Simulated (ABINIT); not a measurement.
Crystal: ScF3.

```
CELL_PARAMETERS angstrom
4.01245 0.00000 0.00000
0.00000 4.01245 0.00000
0.00000 0.00000 4.01245
ATOMIC_POSITIONS crystal
Sc 0.00000 0.00000 0.00000
F 0.00000 0.00000 0.50000
F 0.00000 0.50000 0.00000
F 0.50000 0.00000 0.00000
```

Base run:

| Item | Value |
| --- | --- |
| Program | ABINIT 10.8.3 (patched build) |
| Functional | PBEsol |
| Potentials or basis | JTH PAW PBE v2.0 |
| Cutoff | 626 eV |
| k mesh | 7 × 7 × 7 |
| Occupations | fermi-dirac, width 0.05 eV |
| Spin | no spin polarisation |

Its results: band gap on the k mesh 6.31 eV, indirect (least direct gap 6.81 eV); pressure 0.9 GPa.

Question: The run is repeated on the same cell with these changes: functional from PBEsol to PBE. What comes out?

Answer: Band gap on the k mesh 6.37 eV, indirect (least direct gap 6.87 eV); pressure 3.8 GPa.

PBE binds less tightly than PBEsol, so the same cell stands under more pressure.

Caveats: the atomic spheres overlap; the PAW data sets were made with another functional, which shifts forces and pressure a little (some runs).

Wall time of the runs with 4 atoms in the input: PBE band structure, 84 s; PBEsol band structure, 1.7 min. They ran on one thread of Arm Neoverse V2. Launch command: `abinit run.abi > log 2>&1`. The times give a sense of scale, and aren't a controlled comparison. The hosts were shared with other jobs.
